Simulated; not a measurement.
**Compressing TiSb: a fit and a missing row**

TiSb, P6_3/mmc, a = 3.987 Å, c = 6.191 Å. The structure is a COD entry; whether it is the stable form wasn't checked. The program: PBEsol, PAW, 420 eV, Γ-centred 12×12×8 mesh on 4 atoms, Gaussian smearing 0.10 eV; no spin polarisation. Shape and atoms are relaxed at each volume; pressure is positive in compression.

| V (Å³/atom) | P (GPa) |
| --- | --- |
| 18.747 | ? |
| 19.386 | 11.19 |
| 20.025 | 6.92 |
| 20.664 | 3.20 |
| 21.303 | 0.00 |
| 21.942 | -2.72 |
| 22.581 | -5.06 |
| 23.433 | -7.65 |

Task: Take V0 = 21.303 Å³/atom, fit the third-order Birch–Murnaghan form to the other rows, and predict the missing pressure.

Result: With the Eulerian strain f = ½[(V0/V)^(2/3) − 1] and y = P/[3f(1 + 2f)^(5/2)], the form is the line y = B0 + 1.5 B0 (B0′ − 4) f. Rows (f, y): 0.03244, 98.3; 0.02105, 98.8; 0.01026, 98.8; -0.00976, 97.6; -0.01905, 97.6; -0.03078, 97.1. Means f = 0.0006933, y = 98.033; Σ(Δf)² = 0.003003, ΣΔfΔy = 0.07387; the slope is their ratio. y = 98.02 + 24.59 f GPa, so B0 = 98.0 GPa and B0′ = 4 + 2 × (24.59)/(3 × 98.02) = 4.17. At V = 18.747, f = 0.04447, y = 99.11 and P = 16.36 GPa. The run gave 16.02 GPa, so the fit is 0.34 GPa too high, 1.4 % of the span of the series, against an rms of 0.03 GPa on the fitted rows. The row lies outside the fitted range. A fourth-order term fitted to the same rows gives P = 16.22 GPa at this row's volume (the line 16.36, the run 16.02), which recovers part of the miss.

Wall times with 4 atoms in the input, where recorded: PBEsol fixed-volume relaxation (7 runs), 39 to 59 s each; PBEsol cell relaxation, 86 s. They ran on one thread of Arm Neoverse V1 or Arm Neoverse V2. Launch command: `dft run input.yaml --threads 1 --pin off --max-ram 2560MiB --backend cpu --events-out ev --progress --plain --runs-dir out`. Each time covers all that its run computed. The hosts were shared with other jobs. The program was a development build.
